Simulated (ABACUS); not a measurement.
**BeSe in ABACUS: convergence with k mesh**

Input of the first run (k mesh 1 × 1 × 1); the others differ in this setting and in those tied to it:

Contents of INPUT:

```
INPUT_PARAMETERS
suffix              BeSe
calculation         scf
basis_type          lcao
pseudo_dir          ./
orbital_dir         ./
symmetry            1
dft_functional      pbe
ecutwfc             106
pseudo_rcut         7
nspin               1
nbands              18
ks_solver           genelpa
smearing_method     mp
smearing_sigma      0.00734986
scf_thr             1e-07
scf_nmax            100
mixing_type         broyden
mixing_beta         0.7
cal_force           1
cal_stress          1
out_mul             1
```

Contents of STRU:

```
ATOMIC_SPECIES
Se 78.9710 Se.upf
Be 9.0122 Be.upf

NUMERICAL_ORBITAL
Se_confined-atom_7au_3s3p2d.orb
Be_confined-atom_7au_3s1p.orb

LATTICE_CONSTANT
1.8897261246

LATTICE_VECTORS
0.0000000000 2.5350000000 2.5350000000
2.5350000000 0.0000000000 2.5350000000
2.5350000000 2.5350000000 0.0000000000

ATOMIC_POSITIONS
Direct

Se
0.0
1
0.7500000000 0.7500000000 0.7500000000 1 1 1

Be
0.0
1
0.0000000000 0.0000000000 0.0000000000 1 1 1
```

KPT

```
K_POINTS
0
Gamma
1 1 1 0 0 0
```

Potentials or basis: PseudoDojo NC SR 0.5 PBE stringent, DZP LCAO (the cutoffs set its grid).

Run with:

```console
$ OMP_NUM_THREADS=1 mpirun -np 4 abacus > log
```

Hardware: 4 MPI ranks on Intel(R) Xeon(R) Platinum 8259CL CPU @ 2.50GHz (Skylake/Cascade Lake), with other jobs on the host.

| k mesh | energy less the tightest run, at zero smearing (meV/atom) | pressure (GPa) | gap on the mesh (eV) | SCF cycles | CPU time (s) |
| --- | --- | --- | --- | --- | --- |
| 1 × 1 × 1 | 8268.35 | 92.75 | 4.090 | 9 | 27 |
| 2 × 2 × 2 | 889.22 | 18.17 | 2.865 | 9 | 28 |
| 3 × 3 × 3 | 156.50 | 9.29 | 3.206 | 9 | 30 |
| 4 × 4 × 4 | 35.20 | 7.72 | 3.018 | 9 | 29 |
| 6 × 6 × 6 | 2.41 | 7.19 | 3.030 | 9 | 31 |
| 7 × 7 × 7 | 0.70 | 7.16 | 3.010 | 9 | 30 |
| 8 × 8 × 8 | 0.21 | 7.15 | 3.031 | 9 | 32 |
| 10 × 10 × 10 | 0.02 | 7.14 | 3.032 | 9 | 32 |
| 12 × 12 × 12 | 0.00 | 7.14 | 3.018 | 9 | 35 |

Against the tightest run, the energy stays within 1 meV/atom from 7 × 7 × 7 on; the pressure stays within 0.1 GPa from 6 × 6 × 6 on. Not settled before the last step: the gap on the mesh (to 0.01 eV). Meshes of other sizes hit other points, so gaps and Fermi surfaces needn't settle smoothly. The tightest run that finished is the yardstick and may itself not be fully converged.

Caveat, for the tightest run too: the atomic orbitals were generated for these runs and aren't a published set; the basis of atomic orbitals isn't converged, which shifts pressures, moduli and gaps.
